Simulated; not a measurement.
**Density of states of RbAu**

```xyz
2
Lattice="4.0980 0.0000 0.0000 0.0000 4.0980 0.0000 0.0000 0.0000 4.0980" Properties=species:S:1:pos:R:3 pbc="T T T"
Rb    2.0490    2.0490    2.0490
Au    0.0000    0.0000    0.0000
```

The structure is an experimental refinement, used without relaxation.

No spin–orbit coupling, which matters for the heavy atoms here.

Computed with an electronic-structure code, DFT, PBE, all-electron LAPW, scalar-relativistic.

The runs use a Γ-centred 9×9×9 k mesh, Fermi–Dirac smearing of 0.05 eV, basis error target 1 meV/atom, no spin polarisation.

States per eV and cell, averaged over 0.4 eV, from -3.8 to 3.6 eV, with energies (bin centres) from the valence-band top; empty bins are left out. The partial columns, the largest 4 alone, are projections on Löwdin-orthogonalised atomic shells (those that the program's projection atoms carry: the occupied ones and, for some elements, an empty d or f shell; other empty shells have no column), summed over atoms of an element. Weights on diffuse s and p shells depend on that basis and aren't pure angular character.

| E (eV) | total | Au 5d | Au 6s | Rb 5s | Rb 4p |
| --- | --- | --- | --- | --- | --- |
| -3.7 | 0.15 | 0.00 | 0.06 | 0.08 | 0.00 |
| -3.3 | 0.59 | 0.18 | 0.21 | 0.17 | 0.01 |
| -2.9 | 16.18 | 15.11 | 0.68 | 0.23 | 0.07 |
| -2.5 | 9.15 | 8.74 | 0.27 | 0.09 | 0.04 |
| -2.1 | 0.96 | 0.28 | 0.52 | 0.13 | 0.02 |
| -1.7 | 1.85 | 0.36 | 1.32 | 0.10 | 0.03 |
| -1.3 | 0.87 | 0.10 | 0.71 | 0.01 | 0.01 |
| -0.9 | 0.19 | 0.01 | 0.17 | 0.00 | 0.00 |
| -0.5 | 0.05 | 0.00 | 0.05 | 0.00 | 0.00 |
| 0.3 | 0.01 | 0.00 | 0.00 | 0.01 | 0.00 |
| 0.7 | 0.22 | 0.00 | 0.02 | 0.18 | 0.00 |
| 1.1 | 0.39 | 0.01 | 0.03 | 0.30 | 0.00 |
| 1.5 | 0.67 | 0.01 | 0.06 | 0.45 | 0.00 |
| 1.9 | 1.95 | 0.02 | 0.10 | 0.84 | 0.01 |
| 2.3 | 1.55 | 0.01 | 0.10 | 0.47 | 0.00 |
| 2.7 | 1.17 | 0.01 | 0.07 | 0.13 | 0.00 |
| 3.1 | 1.16 | 0.01 | 0.06 | 0.09 | 0.00 |
| 3.5 | 1.15 | 0.01 | 0.03 | 0.05 | 0.00 |

(1) Which of the resolved shells contributes most in the top eV of the valence band?

(2) Where is the centre of the filled Au 5d states between -14 eV and the top of the filled states?

Results:

(1) Au 6s, with 90 % of all states there; Au 5d follows with 3 %.

(2) -2.71 eV from the valence-band top.

The run behind this (2 atoms in its input) took 13 s of wall time on one thread of Arm Neoverse V2. The command was `dft run input.yaml --threads 1 --pin off --max-ram 2048MiB --backend cpu --events-out ev --progress --plain --runs-dir out`. The host was shared with other jobs. The program was a development build.
